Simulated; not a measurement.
# Y5Si3: a trial structure relaxed, part 2 of 2

Where does Y5Si3 go from the start given, structure listed in a database for this formula (P6_3/mcm, No. 193)?

DFT PBE, scalar-relativistic, plane waves, PAW.

## Step 4: Results

What follows sums up all 2 parts. Changes of volume or cell count from the first structure of part 1.

Formation energies count from the elements, computed with the same settings in runs not shown here.

```
                          quantity                                                                       value
                              cell  a = 8.452 Å, b = 8.452 Å, c = 6.381 Å, α = 90.00°, β = 90.00°, γ = 120.00°
                       space group                                                          P6_3/mcm (No. 193)
                            volume                                                               24.67 Å³/atom
                   gap on the mesh                                                                none (metal)
formation energy from the elements                                                              -0.731 eV/atom
```

In words: The space group stayed P6_3/mcm, and from the first guess the volume went from 24.75 to 24.67 Å³/atom. With -0.73 eV/atom it lies under the elements, which doesn't yet make it stable against other compounds of them.

Wall-clock times with 16 atoms in the input: PBE single point, 18 s; PBE cell relaxation, 4.6 min. They ran on one thread of Arm Neoverse V2. Launch command: `dft run input.yaml --threads 1 --pin off --max-ram 2560MiB --backend cpu --events-out ev --progress --plain --runs-dir out`. Each time covers all that its run computed. The hosts were shared with other jobs. The program was a development build.
